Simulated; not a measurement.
# CsH at 3 GPa: from Born charge to LO–TO splitting and polaron coupling

Level of theory: DFT PBEsol, scalar-relativistic, plane waves, PAW. Cutoff 420 eV, 8×8×8 k-points (Γ-centred), fixed occupations. No spin polarisation. Phonons by linear response, acoustic sum rule imposed.

The cell, relaxed at 3 GPa:
```yaml
crystal:
  lattice:
    - [3.54917, 0.00000, 0.00000]
    - [0.00000, 3.54917, 0.00000]
    - [0.00000, 0.00000, 3.54917]
  atoms:
    - { symbol: Cs, position: [0.00000, 0.00000, 0.00000] }
    - { symbol: H, position: [0.50000, 0.50000, 0.50000] }
```

Spin–orbit coupling is left out, which matters for heavy elements. The run warned that the force constants aren't converged on this k mesh, so the frequencies and all that is formed from them are rough.

Linear response gives ν_TO = 492.6 cm⁻¹, Born charges ±1.168 e (positive on Cs) and ε∞ = 4.348. The primitive cell holds 44.708 Å³, and the masses are 132.905 and 1.008 amu.

Task: Find ν_LO and the static dielectric constant.

Result: The long-wave field adds a restoring force: ω_LO² − ω_TO² = Z*²e²/(ε_vac ε∞ μV). In these units ν_LO² − ν_TO² = 4.92064×10⁷ Z*²/(μ V ε∞) cm⁻², with μ = m₁m₂/(m₁ + m₂) = 1.000 amu: 345248 cm⁻². So ν_LO = √(492.6² + 345248) = 766.7 cm⁻¹, and the run gives 766.7. Lyddane–Sachs–Teller then gives ε0 = ε∞ (ν_LO/ν_TO)² = 10.54, against 10.54 in the run (it forms both from the same three quantities, so the match checks the arithmetic only). Between ν_TO and ν_LO the dielectric function is negative and an undamped crystal reflects fully: a reststrahlen band from 13.0 to 20.3 μm.

Task: What do the Clausius–Mossotti polarisability and the Szigeti charge come to?

Result: With the Lorentz local field, α = (3V/4π)(ε∞ − 1)/(ε∞ + 2) = 5.63 Å³ for the pair, and e_S = 3Z*/(ε∞ + 2) = 0.55 e. The Born charge includes the electrons' response to the dipole's own local field, and e_S takes that enhancement out. The Lorentz field assumes point-like polarisable ions, a poor picture once ε∞ is this large, since the electron clouds then overlap or are shared, so both numbers are formal here.

Task: How strongly does a slow electron couple to the LO mode?

Result: For one isotropic parabolic band, Fröhlich's constant is α_F = (1/ε∞ − 1/ε0) √(m* Ry/ħω_LO), with Ry = 13.606 eV, ħω_LO = 95.1 meV and m* in free-electron masses: α_F = 0.1351 × 11.96 × √m* = 1.62 √m*. The band mass isn't part of this run; for m* = 0.1, 0.3 and 1 it gives 0.51, 0.89, 1.62. In weak coupling the polaron lies α_F ħω_LO below the band edge (84 meV at m* = 0.3) with a mass m*(1 + α_F/6); past α_F of about 5 or 6 that expansion fails. A semilocal functional's ε∞ tends to be too large, which taken alone lowers α_F.

This CsCl-type form isn't the usual stable structure of the compound at low pressure.

Cost: the PBEsol phonon run behind this took 19 s of wall time on one thread (processor not recorded). The program was a development build.
